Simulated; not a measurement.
# VIr3, one cell by several methods

```
V Ir
1.0
     3.81200    0.00000    0.00000
     0.00000    3.81200    0.00000
     0.00000    0.00000    3.81200
V Ir
1 3
Direct
  0.00000 0.00000 0.00000
  0.00000 0.50000 0.50000
  0.50000 0.00000 0.50000
  0.50000 0.50000 0.00000
```

Atom numbers follow the list: V1, Ir2, Ir3, Ir4.

The cell comes from COD entry 1523511, which wasn't checked; take it as a given geometry.

No spin–orbit coupling, which matters for the heavy atoms here.

Methods: DFT, PBE, PAW with the program's default frozen-core files, scalar-relativistic; DFT, PBE, all-electron PAW with datasets made for the crystal, scalar-relativistic; DFT, PBE, all-electron LAPW, scalar-relativistic.

For PAW: a Γ-centred 11×11×11 k mesh, Fermi–Dirac smearing of 0.05 eV, cutoff 420 eV, spin-polarised from start moments V1 1.5 μB (the moments died away, and the run ended non-magnetic). The crystal-made all-electron datasets (AE datasets) take a cutoff of 300 eV at this cell. LAPW targets a basis error of 1 meV/atom. The runs share mesh, smearing and spin set-up. Plane-wave (PAW) pressures include the program's estimate of the Pulay term.

Stress and pressure are positive in compression.

Spin–orbit coupling is left out, which moves gradients at and beside heavy atoms by some per cent and at worst by a factor of two.

In a metal, gradients converge slowly with the k mesh: the values move by tens of per cent from one mesh to another, at times in sign, so only the comparison on one mesh counts.

Levels count from the Fermi level.

```csv
quantity,PAW,AE datasets,LAPW
pressure (GPa),5.83,5.77,5.77
highest filled level at X (eV),-0.080,-0.080,-0.080
lowest empty level at X (eV),0.174,0.173,0.173
highest filled level at R (eV),-0.231,-0.232,-0.232
lowest empty level at R (eV),1.335,1.335,1.335
field gradient Vzz at Ir2 (10²¹ V/m²),-4.16,-4.09,–
```

PAW's pressure differs from the LAPW value by +0.06 GPa.

Timing: 3 timed runs behind this (inputs of 4 atoms) took 1.7 to 2.9 min of wall time each, on one thread (processor not recorded). The program was a development build.
